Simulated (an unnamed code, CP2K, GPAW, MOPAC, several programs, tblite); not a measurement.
## What each method gives for HgI₂ (Cmc2_1)

HgI₂ (started from an entry of an open crystallographic database), relaxed with r2SCAN+rVV10 in the unnamed code, was computed with several methods. Space group Cmc2_1 (No. 36), orthorhombic; a = 4.594 Å, b = 7.444 Å, c = 13.772 Å in the conventional setting, 39.24 Å³ an atom. Hg has 2 I at 2.66 Å; I has 1 Hg at 2.66 Å. Spin-unpolarised throughout; all numbers are computed.

```
CELL_PARAMETERS angstrom
2.29685 -3.72182 0.00000
2.29685 3.72182 0.00000
0.00000 0.00000 13.77228
ATOMIC_POSITIONS crystal
Hg 0.34714 0.65286 0.99601
Hg 0.65286 0.34714 0.49601
I 0.08844 0.91156 0.86253
I 0.91156 0.08844 0.36253
I 0.60504 0.39496 0.12966
I 0.39496 0.60504 0.62966
```

Gaps and times are for a single point on this cell; volume and bulk modulus come from each method's own relaxation or energy curve at fixed shape, which is too stiff where a cell has free coordinates or axes. Times are rough, from shared hosts (Arm Neoverse V2), and each method has its own mesh and cell size. A double dagger marks a value from a curve with shape and coordinates held. PM6 (MOPAC), PM7 (MOPAC), GFN1-xTB (tblite), GFN2-xTB (tblite) treat a cluster of cells at its zone centre, which samples few k points: where these miss a band edge, the gap comes out too large for that reason alone. Gaps from k meshes are read at a limited set of points (mesh, symmetry points, PBE's band edges), so each method's own least gap may be somewhat smaller. xTB and the PM methods were fitted mostly to molecules, and can miss a solid's gap by electronvolts. Minimal bases can be far off for gaps. Curves at held shape can't give the bulk modulus of a layered or molecular crystal, so none is listed. GLLB-SC's gap includes the derivative discontinuity. d marks a direct gap, i an indirect one (no mark: not told apart), a dash a value that wasn't computed or didn't pass its checks.

```json
{"method": "GFN1-xTB (tblite)", "kind": "tight binding", "gap (eV)": "4.05", "own volume (Å³/atom)": "39.64‡", "bulk modulus (GPa)": "–", "atoms computed": "48", "processor time": "–"}
{"method": "GFN2-xTB (tblite)", "kind": "tight binding", "gap (eV)": "2.29", "own volume (Å³/atom)": "–", "bulk modulus (GPa)": "–", "atoms computed": "48", "processor time": "–"}
{"method": "PM6 (MOPAC)", "kind": "semi-empirical", "gap (eV)": "6.78", "own volume (Å³/atom)": "–", "bulk modulus (GPa)": "–", "atoms computed": "48", "processor time": "–"}
{"method": "PM7 (MOPAC)", "kind": "semi-empirical", "gap (eV)": "7.63", "own volume (Å³/atom)": "41.53‡", "bulk modulus (GPa)": "–", "atoms computed": "48", "processor time": "–"}
{"method": "light PBE (260 eV, its own mesh)", "kind": "light plane-wave", "gap (eV)": "1.78 i", "own volume (Å³/atom)": "–", "bulk modulus (GPa)": "–", "atoms computed": "6", "processor time": "5.8 s"}
{"method": "PBE/SZV (CP2K)", "kind": "small basis", "gap (eV)": "2.52 i", "own volume (Å³/atom)": "–", "bulk modulus (GPa)": "–", "atoms computed": "6", "processor time": "–"}
{"method": "PBE/DZVP (CP2K)", "kind": "small basis", "gap (eV)": "1.97 i", "own volume (Å³/atom)": "42.62‡", "bulk modulus (GPa)": "–", "atoms computed": "6", "processor time": "–"}
{"method": "PBE", "kind": "semilocal", "gap (eV)": "1.82 i", "own volume (Å³/atom)": "–", "bulk modulus (GPa)": "–", "atoms computed": "6", "processor time": "34 s"}
{"method": "r2SCAN", "kind": "semilocal", "gap (eV)": "2.10 i", "own volume (Å³/atom)": "–", "bulk modulus (GPa)": "–", "atoms computed": "6", "processor time": "71 s"}
{"method": "GLLB-SC (GPAW)", "kind": "model potential", "gap (eV)": "2.96", "own volume (Å³/atom)": "–", "bulk modulus (GPa)": "–", "atoms computed": "6", "processor time": "–"}
```

Against r2SCAN (2.10 eV) the nearest gap at the points sampled is that of PBE/DZVP (CP2K) (-0.13 eV) and the farthest that of PM7 (MOPAC) (+5.53 eV). r2SCAN is only a yardstick of convenience: semilocal gaps usually lie below measured ones, which GLLB-SC and hybrids aim to mend.

Spin-orbit coupling is left out; in compounds of Pb, Bi, Tl or Hg it can lower a gap by up to about 1 eV, split its edges or invert the bands.
